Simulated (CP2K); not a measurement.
# Cr2C (P-3m1) in CP2K: reference runs

Aim: a first look at Cr2C with PBEsol, on the cell as given and on a disturbed one.

All numbers are computed with CP2K 2026.2; they aren't measurements. Logs are shortened: lines on timing, memory, paths and dates and some standing lists are left out, and cuts for length are marked.

**1. Starting point**

It takes space group P-3m1 (No. 164, trigonal). Conventional cell: a = 2.816 Å, b = 2.816 Å, c = 4.231 Å, α = 90.00°, β = 90.00°, γ = 120.00°. Around Cr (site symmetry 3m) lie 3 C at 1.95 Å. Around C (site symmetry -3m) lie 6 Cr at 1.95 Å.

The cell comes from a database or a generator and needn't be the stable form of this composition.

**2. Single point, PBEsol, collinear spin, ferromagnetic start**

Contents of cr2c_scf.inp:

```
&GLOBAL
  PROJECT cr2c_scf
  RUN_TYPE ENERGY_FORCE
  PRINT_LEVEL LOW
&END GLOBAL
&FORCE_EVAL
  METHOD QS
  STRESS_TENSOR ANALYTICAL
  &DFT
    BASIS_SET_FILE_NAME BASIS_MOLOPT_UCL
    BASIS_SET_FILE_NAME BASIS_MOLOPT_UZH
    POTENTIAL_FILE_NAME GTH_POTENTIALS
    UKS T
    MULTIPLICITY 7
    &MGRID
      CUTOFF 500
      REL_CUTOFF 60
      NGRIDS 5
    &END MGRID
    &QS
      METHOD GPW
      EPS_DEFAULT 1.0E-10
    &END QS
    &KPOINTS
      SCHEME MONKHORST-PACK 11 11 6
      GAMMA_CENTERED T
      SYMMETRY T
      SYMMETRY_BACKEND SPGLIB
    &END KPOINTS
    &SCF
      SCF_GUESS ATOMIC
      EPS_SCF 1.0E-6
      MAX_SCF 150
      ADDED_MOS 18 24
      CHOLESKY OFF
      EPS_EIGVAL 1.0E-7
      &DIAGONALIZATION ON
        ALGORITHM STANDARD
      &END DIAGONALIZATION
      &MIXING ON
        METHOD PULAY_MIXING
        ALPHA 0.4
        BETA 1.5
        NBUFFER 6
      &END MIXING
      &SMEAR ON
        METHOD FERMI_DIRAC
        ELECTRONIC_TEMPERATURE [K] 580.226
      &END SMEAR
    &END SCF
    &XC
      &XC_FUNCTIONAL
        &PBE
          PARAMETRIZATION PBESOL
        &END PBE
      &END XC_FUNCTIONAL
    &END XC
    &PRINT
      &KPOINTS ON
      &END KPOINTS
      &MULLIKEN ON
      &END MULLIKEN
      &MO ON
        ENERGIES T
        OCCUPATION_NUMBERS T
        &EACH
          QS_SCF 0
        &END EACH
        ADD_LAST NUMERIC
      &END MO
      &LOWDIN ON
      &END LOWDIN
      &HIRSHFELD ON
        SHAPE_FUNCTION DENSITY
      &END HIRSHFELD
      &E_DENSITY_CUBE ON
        STRIDE 2
      &END E_DENSITY_CUBE
      &V_HARTREE_CUBE ON
        STRIDE 2
      &END V_HARTREE_CUBE
      &ELF_CUBE ON
        STRIDE 2
      &END ELF_CUBE
    &END PRINT
  &END DFT
  &SUBSYS
    &CELL
      ABC 2.8155361820 2.8155361820 4.2309159700
      ALPHA_BETA_GAMMA 90.0000000000 90.0000000000 119.9999999999
      PERIODIC XYZ
    &END CELL
    &COORD
      SCALED
      Cr  0.3333333333 0.6666666667 0.7532927000
      Cr  0.6666666667 0.3333333333 0.2467073000
      C   0.0000000000 0.0000000000 0.5000000000
    &END COORD
    &KIND Cr
      BASIS_SET TZVP-MOLOPT-SR-GTH-q14
      POTENTIAL GTH-PBE-q14
      MAGNETIZATION 3.0
    &END KIND
    &KIND C
      BASIS_SET TZVP-MOLOPT-PBE-GTH-q4
      POTENTIAL GTH-PBE-q4
      POTENTIAL_FILE_NAME POTENTIAL_UZH
    &END KIND
    &PRINT
      &ATOMIC_COORDINATES ON
      &END ATOMIC_COORDINATES
      &CELL ON
      &END CELL
      &SYMMETRY ON
      &END SYMMETRY
    &END PRINT
  &END SUBSYS
  &PRINT
    &FORCES ON
    &END FORCES
    &STRESS_TENSOR ON
    &END STRESS_TENSOR
  &END PRINT
&END FORCE_EVAL
```

Potentials or basis: GTH_POTENTIALS Cr GTH-PBE-q14; POTENTIAL_UZH C GTH-PBE-q4; TZVP-MOLOPT-SR-GTH, TZVP-MOLOPT-PBE-GTH basis.

Launch:

```
> OMP_NUM_THREADS=1 cp2k.psmp -i cr2c_scf.inp -o cr2c_scf.out
```

cr2c_scf.out:

```text

 CP2K| version string:                                       CP2K version 2026.2
 CP2K| Input file name                                              cr2c_scf.inp

 GLOBAL| Force Environment number                                              1
 GLOBAL| Basis set file name                                    BASIS_MOLOPT_UCL
 GLOBAL| Potential file name                                      GTH_POTENTIALS
 GLOBAL| MM Potential file name                                     MM_POTENTIAL
 GLOBAL| Coordinate file name                                      __STD_INPUT__
 GLOBAL| Method name                                                        CP2K
 GLOBAL| Project name                                                   cr2c_scf
 GLOBAL| Run type                                                   ENERGY_FORCE
 GLOBAL| FFT library                                                       FFTW3
 GLOBAL| Diagonalization library                                       ScaLAPACK
 GLOBAL| Cholesky decomposition library                                ScaLAPACK
 GLOBAL| DGEMM library                                                      BLAS
 GLOBAL| Direct generalized diagonalization requested                          F
 GLOBAL| Matrix multiplication library                                 ScaLAPACK
 GLOBAL| Global print level                                                  LOW
 GLOBAL| Total number of message passing processes                             1
 GLOBAL| Number of threads for this process                                    1
 GLOBAL| CPU model name                                                  UNKNOWN

 CELL| Volume [angstrom^3]:                                            29.046062
 CELL| Vector a [angstrom]:       2.816     0.000     0.000   |a| =     2.815536
 CELL| Vector b [angstrom]:      -1.408     2.438     0.000   |b| =     2.815536
 CELL| Vector c [angstrom]:       0.000     0.000     4.231   |c| =     4.230916
 CELL| Angle (b,c), alpha [degree]:                                    90.000000
 CELL| Angle (a,c), beta  [degree]:                                    90.000000
 CELL| Angle (a,b), gamma [degree]:                                   120.000000
 CELL| Numerically orthorhombic:                                              NO
 CELL| Periodicity                                                           XYZ

 CELL_REF| Volume [angstrom^3]:                                        29.046062
 CELL_REF| Vector a [angstrom     2.816     0.000     0.000   |a| =     2.815536
 CELL_REF| Vector b [angstrom    -1.408     2.438     0.000   |b| =     2.815536
 CELL_REF| Vector c [angstrom     0.000     0.000     4.231   |c| =     4.230916
 CELL_REF| Angle (b,c), alpha [degree]:                                90.000000
 CELL_REF| Angle (a,c), beta  [degree]:                                90.000000
 CELL_REF| Angle (a,b), gamma [degree]:                               120.000000
 CELL_REF| Numerically orthorhombic:                                          NO
 CELL_REF| Periodicity                                                       XYZ

[... 9 lines left out ...]

  Total number of            - Atomic kinds:                                   2
                             - Atoms:                                          3
                             - Shell sets:                                     3
                             - Shells:                                        29
                             - Primitive Cartesian functions:                 17
                             - Cartesian basis functions:                    100
                             - Spherical basis functions:                     87

  Maximum angular momentum of- Orbital basis functions:                        3
                             - Local part of the GTH pseudopotential:          2
                             - Non-local part of the GTH pseudopotential:      3

 MODULE QUICKSTEP: ATOMIC COORDINATES IN ANGSTROM

   Atom Kind Element         X             Y             Z       Z(eff)     Mass
      1    1 Cr   24     -0.000000      1.625551      3.187118  14.0000  51.9961
      2    1 Cr   24      1.407768      0.812775      1.043798  14.0000  51.9961
      3    2 C     6      0.000000      0.000000      2.115458   4.0000  12.0107

 Crystal Symmetry Information
       International Symbol:                                               P-3m1
       Point Group Symbol:                                                   -3m
       Schoenflies Symbol:                                                 D3d^3
       Number of Symmetry Operations:                                         12

 SCF PARAMETERS         Density guess:                                    ATOMIC
                        --------------------------------------------------------
                        max_scf:                                             150
                        max_scf_history:                                       0
                        max_diis:                                              4
[... 5 lines left out ...]
                        --------------------------------------------------------
                        level_shift [a.u.]:                             0.000000
[... 91 lines left out ...]
     3 Pulay/Diag. 0.40E+00   11.8     0.08924639      -180.3242694396  5.52E+00
     4 Pulay/Diag. 0.40E+00   11.6     0.03517530      -179.0067045539  1.32E+00
     5 Pulay/Diag. 0.40E+00   11.7     0.07658782      -179.1713873926 -1.65E-01
     6 Pulay/Diag. 0.40E+00   11.6     0.01286875      -179.1792811763 -7.89E-03
     7 Pulay/Diag. 0.40E+00   12.0     0.02718132      -179.2087994943 -2.95E-02
     8 Pulay/Diag. 0.40E+00   11.8     0.00650021      -179.2583796376 -4.96E-02
     9 Pulay/Diag. 0.40E+00   11.7     0.00251331      -179.2050588439  5.33E-02
    10 Pulay/Diag. 0.40E+00   11.9     0.00119281      -179.2121236385 -7.06E-03
    11 Pulay/Diag. 0.40E+00   11.6     0.00072017      -179.1844222330  2.77E-02
    12 Pulay/Diag. 0.40E+00   11.7     0.00088449      -179.1644678393  2.00E-02
    13 Pulay/Diag. 0.40E+00   11.7     0.00003680      -179.1337927006  3.07E-02
    14 Pulay/Diag. 0.40E+00   11.6     0.00005857      -179.1335777199  2.15E-04
    15 Pulay/Diag. 0.40E+00   11.6     0.00005781      -179.1335233472  5.44E-05
    16 Pulay/Diag. 0.40E+00   11.8     0.00000176      -179.1336732268 -1.50E-04
    17 Pulay/Diag. 0.40E+00   11.8     0.00012783      -179.1336176292  5.56E-05
    18 Pulay/Diag. 0.40E+00   11.7     0.00006838      -179.1336225817 -4.95E-06
    19 Pulay/Diag. 0.40E+00   11.8     0.00002077      -179.1336231302 -5.48E-07
    20 Pulay/Diag. 0.40E+00   11.8     0.00011545      -179.1336220187  1.11E-06
    21 Pulay/Diag. 0.40E+00   11.7     0.00003654      -179.1336239298 -1.91E-06
    22 Pulay/Diag. 0.40E+00   11.7     0.00000071      -179.1336244336 -5.04E-07

  *** SCF run converged in    22 steps ***

  Electronic density on regular grids:        -31.9999999903        0.0000000097
  Core density on regular grids:               31.9999999988       -0.0000000012
  Total charge density on r-space grids:        0.0000000084
  Total charge density g-space grids:           0.0000000084

  Overlap energy of the core charge distribution:               0.00000000002004
  Self energy of the core charge distribution:               -312.19971241741706
  Core Hamiltonian energy:                                     84.39767387853276
  Hartree energy:                                              70.22518911573042
  Exchange-correlation energy:                                -21.55616760637960
  Electronic entropic energy:                                  -0.00060740409123
  Fermi energy:                                                 0.53012720880089

  Total energy:                                              -179.13362443360720
  Total energy (extrapolated to T->0):                       -179.13332073156158

 MO| ALPHA EIGENVALUES AND OCCUPATION NUMBERS FOR K POINT 1
 MO|
 MO|  Index      Eigenvalue [a.u.]        Eigenvalue [eV]             Occupation
 MO|      1              -2.206509             -60.042170               1.000000
 MO|      2              -2.205922             -60.026184               1.000000
 MO|      3              -1.068262             -29.068896               1.000000
 MO|      4              -1.065897             -29.004526               1.000000
 MO|      5              -1.058592             -28.805760               1.000000
 MO|      6              -1.055300             -28.716186               1.000000
[... 594 lines left out ...]
 MO|     36               1.816876              49.439708               0.000000
 MO|     37               1.851036              50.369246               0.000000
 MO| Sum:                                                              15.000000
 MO| E(Fermi):            0.530127 a.u.         14.425495 eV
 MO| Band gap:            0.024185 a.u.          0.658098 eV

 [... the levels of further k-points ...]

  Integrated spin density:                                          0.0000000630
  Integrated absolute spin density:                                 0.0000034870

 The sum of alpha and beta density is written in Cube    file format to the file:

 cr2c_scf-ELECTRON_DENSITY-1_0.cube

 The spin density is written in Cube    file format to the file:

 cr2c_scf-SPIN_DENSITY-1_0.cube

 !-----------------------------------------------------------------------------!
                     Mulliken Population Analysis

 #  Atom  Element  Kind  Atomic population (alpha,beta) Net charge  Spin moment
       1     Cr       1         7.038447     7.038445    -0.076892     0.000002
       2     Cr       1         7.038445     7.038447    -0.076893    -0.000002
       3     C        2         1.923108     1.923108     0.153785     0.000000
 # Total charge and spin       16.000000    16.000000     0.000000     0.000000

 !-----------------------------------------------------------------------------!

 !-----------------------------------------------------------------------------!
                           Hirshfeld Charges

  #Atom  Element  Kind  Ref Charge     Population       Spin moment  Net charge
      1       Cr     1      14.000    6.904   6.904           -0.000      0.192
      2       Cr     1      14.000    6.904   6.904            0.000      0.192
      3       C      2       4.000    2.192   2.192            0.000     -0.385

  Total Charge                                                           -0.000
 !-----------------------------------------------------------------------------!

 LOWDIN POPULATION ANALYSIS

 #  Atom  Element  Kind  Atomic population (alpha,beta) Net charge  Spin moment
       1     Cr       1         7.122190     7.122191    -0.244381    -0.000001
       2     Cr       1         7.122191     7.122190    -0.244381     0.000001
       3     C        2         1.755619     1.755619     0.488762     0.000000
 # Total charge and spin       16.000000    16.000000     0.000000     0.000000

               ----- ELF is computed on the real space grid -----

 ELF is written in Cube    file format to the file:

 cr2c_scf-ELF_S1-1_0.cube

 ELF is written in Cube    file format to the file:

 cr2c_scf-ELF_S2-1_0.cube

 ENERGY| Total FORCE_EVAL ( QS ) energy [hartree]           -179.133624689380525

 FORCES| Atomic forces [hartree/bohr]
 FORCES|   Atom     x               y               z               |f|
 FORCES|      1  3.00968455E-06 -1.69768958E-06 -8.06018934E-04   8.06026341E-04
 FORCES|      2 -3.00962040E-06  1.69766443E-06  8.11282704E-04   8.11290063E-04
 FORCES|      3  7.69922326E-10 -2.05277861E-10  1.28540318E-04   1.28540318E-04
 FORCES| Sum     8.34073564E-10 -2.30431664E-10  1.33804088E-04
 FORCES| Total atomic force                                       1.33804088E-04

 STRESS| Analytical stress tensor [bar]
 STRESS|                        x                   y                   z
 STRESS|      x       -4.41689842893E+04   6.40254891245E+00  -1.26204775683E-01
 STRESS|      y        6.40254891245E+00  -4.41614099250E+04  -6.76995585939E-01
 STRESS|      z       -1.26204775683E-01  -6.76995585939E-01  -3.41659079513E+04
 STRESS| 1/3 Trace                                            -4.08321007219E+04
 STRESS| Determinant                                          -6.66428098785E+13

 STRESS| Eigenvectors and eigenvalues of the analytical stress tensor [bar]
 STRESS|                        1                   2                   3
 STRESS| Eigenvalues  -4.41726358878E+04  -4.41577583740E+04  -3.41659079038E+04
 STRESS|      x           0.868651814690      0.495423076446     -0.000012659953
 STRESS|      y          -0.495423076094      0.868651812342     -0.000067738132
 STRESS|      z          -0.000022561943      0.000065112884      0.999999997626
```

Run time: 5 min. Hardware: 1 thread of Arm Neoverse V2, shared host; peak memory 0.54 GiB.

Results:

```
Free energy       : -4874.4738 eV
Pressure          : -4.1 GPa
Largest force     : 0.042 eV/Å
Net moment        : 0.00 μB per cell
Absolute moment   : 0.00 μB per cell
Mulliken charges  : Cr -0.08; C +0.15 e
Hirshfeld charges : Cr +0.19; C -0.39 e
```

Forces on the atoms (eV/Å):
```
Cr   0.000  0.000 -0.041
Cr   0.000  0.000  0.042
C    0.000  0.000  0.007
```

Caveat: the starting moments collapsed, and a magnetic state may lie lower; Mulliken charges move with the basis; the potentials were made for another functional, which shifts forces and pressure; the basis of atomic orbitals isn't converged, which shifts pressures, moduli and gaps.

(Continued in part 2 of 2.)
